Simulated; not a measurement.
## Calculated with an electronic-structure code: HCl, settings compared

Launch command:

```bash
dft run input.yaml --threads 1 --pin off --max-ram 2560MiB --backend cpu --events-out ev --progress --plain --runs-dir out
```

The input file (plane waves):

```yaml
crystal:
  lattice:
    - [0.0, 2.763536, 2.763536]
    - [2.763536, 0.0, 2.763536]
    - [2.763536, 2.763536, 0.0]
  atoms:
    - { symbol: H, position: [0.0, 0.0, 0.0] }
    - { symbol: Cl, position: [0.5, 0.5, 0.5] }
  symmetry: { tolerance: 0.0003 }
kpoints:
  mp_grid: { grid: [6, 6, 6], shift: [0, 0, 0] }
magnetization:
  spin_polarized: false
scf:
  occupations: { method: fermi_dirac }
hamiltonian:
  pseudopotentials: { kind: paw }
  xc: pbe
basis:
  ecutwfc: 420
output:
  forces: true
  stress: true
  eigenvalues: true
```

Origin of the cell: a database entry, scaled a little.

The smearing width isn't typed, so it takes its default of 0.1 eV.

Output of this run (shortened):

```
SCF iter   1: F=—  HF=-1092.968303 eV  Δρ=1.70e-3  dr2=2.17e-3
SCF iter   2: F=—  HF=-1092.970914 eV  Δρ=6.68e-4  dr2=2.57e-4
SCF iter   3: F=—  HF=-1092.971304 eV  Δρ=3.39e-4  dr2=5.63e-5
SCF iter   4: F=—  HF=-1092.971615 eV  Δρ=1.11e-4  dr2=9.51e-6
SCF iter   5: F=—  HF=-1092.971615 eV  Δρ=6.77e-5  dr2=3.48e-6
SCF iter   6: F=—  HF=-1092.971615 eV  Δρ=4.00e-5  dr2=1.19e-6
SCF iter   7: F=—  HF=-1092.971615 eV  Δρ=2.01e-5  dr2=3.00e-7
SCF iter   8: F=-1092.971614 eV  HF=-1092.971614 eV  Δρ=7.59e-7  dr2=3.64e-10
SCF 1 converged in 8 iterations: F = -1092.971614 eV  dr2 = 3.64e-10
SCF converged after 8 iterations
Free energy (F): -1092.971614 eV
Harris-Foulkes:  -1092.971614 eV  (|F-HF|=1.23e-10)
Internal energy: -1092.954085 eV  (E = F + TS)
E sigma→0 (E₀):  -1092.962850 eV
Entropy (-TS):   -0.017529 eV (-8.765 meV/atom)
Fermi energy:    -1.494479 eV
--- Per-component energies (eV) ---
  E_band       = -45.081276
  E_kinetic    = 164.980095
  E_local      = -281.316889  (includes V_loc(G=0)·N_el)
  E_nonlocal   = 29.326848
  E_hartree    = 82.951443
  E_xc         = -111.294206
  E_vxc        = -127.262054  (∫ρ·V_xc dr)
  E_paw        = -659.104571  (= ΣΔE_a)
  E_vpaw       = 3.288035  (= ΣTr[D̂ρ^β])
  E_aug_tail   = -0.000489  (compensation charges beyond the density's cutoff)
  E_ewald      = -318.496318
  E_smearing   = -0.017529  (= −TS)
  Σ components = -1092.971614   (vs F -1092.971614, Δ=0.00e0)
--- Forces (eV/Å), atoms counted from 1 ---
  atom   1  H     -0.000000     0.000000     0.000000
  atom   2  Cl     0.000000    -0.000000     0.000000
  max |Σ_I F_I| component: 0.0 eV/Å
--- Stress (GPa, compression-positive) ---
       -8.683753       0.000000      -0.000000
        0.000000      -8.683753       0.000000
       -0.000000       0.000000      -8.683753
  P = ⅓ Tr σ = -8.6838 GPa (-86.838 kbar)
```

The same input was run again with these changes:

1. `scf.lower_state_search` default → light
2. `hamiltonian.xc` pbe → revpbe; `hamiltonian.pseudopotentials` { kind: paw } → { kind: nc }; `accuracy` default → high
3. `kpoints.mp_grid.shift` [0, 0, 0] → [0.5, 0.5, 0.5]
4. `scf.n_extra_bands` default → 32; `scf.occupations.width` default → 0.05

| run | end | SCF iterations | P (GPa) | max force component (eV/Å) | moment (μB) | ΔE(σ→0) (meV/atom) |
| --- | --- | --- | --- | --- | --- | --- |
| base | converged | 8 | -8.68 | 0.000 | – | 0 |
| 1 | converged | 8 | -8.68 | 0.000 | – | 0.00 |
| 2 | converged | 9 | -7.74 | 0.000 | – | – |
| 3 | converged | 6 | -8.68 | 0.000 | – | 1.29 |
| 4 | converged | 6 | -8.70 | 0.000 | – | 1.26 |

Energies are compared only where functional, datasets, charge and starting cell are the same.

Caveats of the base run: no spin, though holes on the anions or broken bonds may carry moments; the k mesh is coarse if the cell is a metal.

Run 2: forces of this functional can be a tenth off on datasets made under PBE; the cutoff lies below the datasets' advice.
Run 3: the k mesh keeps only part of the crystal's symmetry.

The base run ran for 0.72 s on 1 thread of Arm Neoverse V1, with other jobs on the host, peak memory 0.25 GiB, from the program's own first density.
